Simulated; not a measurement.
**K2PbS2O8: which input changes reach the field gradients?**

Cell: a structure deposited in the COD, atoms as given.

Space group R-3m:H (No. 166); a = 5.4970, c = 20.8640 Å, γ = 120.00°.

| site | Wyckoff | site symmetry | x | y | z |
| --- | --- | --- | --- | --- | --- |
| K | 6c | 3m | 0.0000 | 0.0000 | 0.7983 |
| Pb | 3a | -3m | 0.0000 | 0.0000 | 0.0000 |
| S | 6c | 3m | 0.0000 | 0.0000 | 0.4033 |
| O6 | 6c | 3m | 0.0000 | 0.0000 | 0.3330 |
| O8 | 18h | .m | 0.2960 | 0.1480 | 0.4270 |

One atom of each set is listed; the run and its k-mesh use a cell of 13 atoms with edges of 7.64, 7.64, 7.64 Å.

Reference run. Level of theory: DFT, PBE, plane waves and PAW, scalar-relativistic, 420 eV cutoff, Γ-centred 5×5×5 k-points, Fermi–Dirac smearing 0.02 eV.

It gives V_zz (10²¹ V/m²) Pb -16.88 (η 0.00), O8 12.98 (η 0.09), S -0.91 (η 0.00), among others. Each of these runs changes the input as listed (caps on SCF iterations aside):

A. kpoints.mp_grid.grid: [5, 5, 5] → [1, 1, 1]
B. scf.initial_density.chi_scale: not typed → 0.1

Question: How does each run end, and how far do the gradients move?

Answer: 

```tsv
run	Pb V_zz (η)	O8 V_zz (η)	S V_zz (η)	largest change of a gradient tensor, all atoms	note
A	7.56 (0.00)	12.60 (0.29)	0.37 (0.00)	24	converged; mesh coarser than the reference's
B	-16.88 (0.00)	12.98 (0.09)	-0.91 (0.00)	0.00	converged
```

Run A moves them most, on Pb (V_zz from -16.88 to 7.56). Run A holds the Γ point alone as its k-mesh, so its numbers aren't properties of the crystal.

On the reference run: At this cell the principal stresses reach 6 GPa in size with PBE, which can matter for small gradients. The largest force is 1.1 eV/Å, so the atoms aren't at the calculated equilibrium and relaxing them would move these values. Spin–orbit coupling is left out, which by the program's warning shifts gradients at and beside Pb by some per cent, and by up to a factor of two.

Time and hardware: 3 timed runs behind this (inputs of 13 atoms) needed 4.6 to 22 s of wall time each, on one thread of Arm Neoverse V2. Launch command: `dft run input.yaml --threads 1 --pin off --max-ram 2560MiB --backend cpu --events-out ev --progress --plain --runs-dir out`. The hosts were shared, so the times are rough. The program was a development build.
